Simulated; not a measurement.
## Compressing GaFe₃: a fit and a missing row

GaFe₃, Pm-3m, a = 3.656 Å. The structure is a COD entry; whether it is the stable form wasn't checked. The program: PBE, PAW, 420 eV, Γ-centred 12×12×12 mesh on 4 atoms, Gaussian smearing 0.10 eV; collinear spin, largest moment 2.4 μB. Symmetry fixes shape and atoms, so the cell is only scaled; pressure is positive in compression.

| V (Å³/atom) | P (GPa) |
| --- | --- |
| 10.747 | 28.07 |
| 11.113 | 19.25 |
| 11.480 | ? |
| 11.846 | 5.52 |
| 12.212 | 0.00 |
| 12.579 | -4.77 |
| 12.945 | -8.82 |
| 13.434 | -13.28 |

Q: Take V0 = 12.212 Å³/atom, fit the third-order Birch–Murnaghan form to the other rows, and predict the missing pressure.

A: With the Eulerian strain f = ½[(V0/V)^(2/3) − 1] and y = P/[3f(1 + 2f)^(5/2)], the form is the line y = B0 + 1.5 B0 (B0′ − 4) f. Rows (f, y): 0.04446, 170.1; 0.03244, 169.0; 0.01025, 170.6; -0.00977, 171.0; -0.01906, 170.0; -0.03080, 168.5. Means f = 0.004587, y = 169.87; Σ(Δf)² = 0.004415, ΣΔfΔy = 0.01826; the slope is their ratio. y = 169.8 + 4.135 f GPa, so B0 = 169.8 GPa and B0′ = 4 + 2 × (4.135)/(3 × 169.8) = 4.02. At V = 11.480, f = 0.02103, y = 169.89 and P = 11.88 GPa. The run gave 11.83 GPa, so the fit is 0.05 GPa too high, within the rms miss on the fitted rows (0.06 GPa).

Only parallel moments were tried here.

Wall times with 4 atoms in the input, where recorded: PBE single point (7 runs), 23 to 34 s each on one thread of Arm Neoverse V2; PBE cell relaxation, 2.3 min on one thread of Arm Neoverse V1. Each time covers all that its run computed. The hosts were shared, and the program was a development build.
